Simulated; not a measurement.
## Sensitivity of the gradients in SiC with vanadium replacing C to the input

Cell: a supercell of SiC (wurtzite type, P6_3mc) built from an entry of the Crystallography Open Database (COD), with the ions relaxed around the defect (PBE).

```
Si V C
1.0
     6.15200    0.00000    0.00000
    -4.61400    7.99168    0.00000
     0.00000    0.00000   10.09600
Si V C
24 1 23
Direct
  0.10419 0.20322 0.97124
  0.17303 0.22318 0.50176
  0.15971 0.55202 0.00791
  0.16624 0.55916 0.50820
  0.15747 0.88578 0.00669
  0.16839 0.88675 0.50793
  0.65217 0.22124 0.00371
  0.67505 0.22220 0.50072
  0.65962 0.55050 0.00414
  0.66911 0.55827 0.50626
  0.65282 0.88249 0.00485
  0.67224 0.89167 0.49873
  0.33706 0.09292 0.26792
  0.33047 0.11108 0.75281
  0.32216 0.45876 0.27031
  0.33117 0.44383 0.75347
  0.33980 0.78204 0.25441
  0.33014 0.77634 0.75639
  0.90231 0.13378 0.23650
  0.81752 0.10571 0.74346
  0.82774 0.44375 0.25530
  0.83183 0.44390 0.75492
  0.82984 0.77448 0.25267
  0.82933 0.77687 0.75503
  0.34621 0.28302 0.13864
  0.16106 0.22067 0.69157
  0.16223 0.56403 0.19480
  0.16334 0.55570 0.69445
  0.16227 0.87945 0.19318
  0.16295 0.88665 0.69515
  0.67419 0.22172 0.19048
  0.66390 0.22439 0.68789
  0.65850 0.55282 0.19176
  0.66629 0.55515 0.69332
  0.67634 0.89438 0.19077
  0.66104 0.88452 0.68675
  0.33985 0.10622 0.45148
  0.31339 0.10752 0.94215
  0.33578 0.45157 0.45343
  0.32128 0.43945 0.94195
  0.33636 0.77913 0.44239
  0.32160 0.77238 0.94335
  0.84659 0.11468 0.43605
  0.78102 0.09430 0.92539
  0.83300 0.44579 0.44263
  0.83064 0.44264 0.94095
  0.83751 0.77839 0.44133
  0.82300 0.77421 0.94165
```

Sites (sets of like atoms) are named by element and the number of their first atom in this list.

Reference run. The numbers come from a DFT calculation (PBE, plane waves and PAW, scalar-relativistic, collinear spin, 420 eV cutoff, Γ-centred 4×3×2 k-points, Fermi–Dirac smearing 0.01 eV, cell charge -1). Start moments as typed (μB): 2 on each V, none on the rest.

**Question.** The input is changed as follows: `scf.initial_density.chi_scale`: not typed → 0.1. What happens to V_zz (10²¹ V/m²) and η?

**Answer.** 

```tsv
site	atom	V_zz reference	η reference	V_zz changed	η changed
Si5	5	-0.51	0.34	-0.51	0.34
Si7	7	0.92	0.89	0.92	0.89
Si13	13	-5.45	0.90	-5.45	0.90
Si14	14	1.01	0.23	1.01	0.23
Si15	15	6.18	0.82	6.18	0.82
Si17	17	1.38	0.71	1.38	0.71
Si19	19	-3.12	0.35	-3.12	0.35
Si21	21	-0.51	0.05	-0.51	0.05
Si22	22	-0.19	0.92	-0.19	0.92
V	25	-3.05	0.94	-3.05	0.94
C35	35	-0.63	0.38	-0.63	0.38
C44	44	-0.93	0.48	-0.93	0.48
```

All printed values agree. The table leaves out 36 of the 48 sites, with |V_zz| up to 6.70; their tensors move by 0.01 at most along any direction. Mixing, solver and start steer the path to self-consistency, not the state that is reached here.

On the reference run: The defect repeats with the cell of 48 atoms, so it feels its images: sites between two images don't show the values beside a lone defect, and zeros or small values of η there can come from the images' arrangement. C and Si carry a gradient in the pure host already, so the values there aren't the defect's effect alone. The centre was started off its lattice site, so that it could distort. A uniform background compensates the cell's charge. With a gap of 0.3 eV on this mesh, small gradients can still move by 0.1 × 10²¹ V/m² or more as the k-mesh gets denser. The cell keeps the host's lattice, and with the defect in it the PBE pressure is 5 GPa (in a charged cell this depends on the convention for the mean potential). The start moments die out, and the run ends without spin.

Of two timed runs behind this (inputs of 48 atoms), the shorter took 2.3 min of wall time and the longer 16 min, on 4 threads of Arm Neoverse V2. Launch command: `dft run input.yaml --threads 4 --pin off --max-ram 10240MiB --backend cpu --events-out ev --progress --plain --runs-dir out`. The machines were shared with other jobs. The program was a development build.
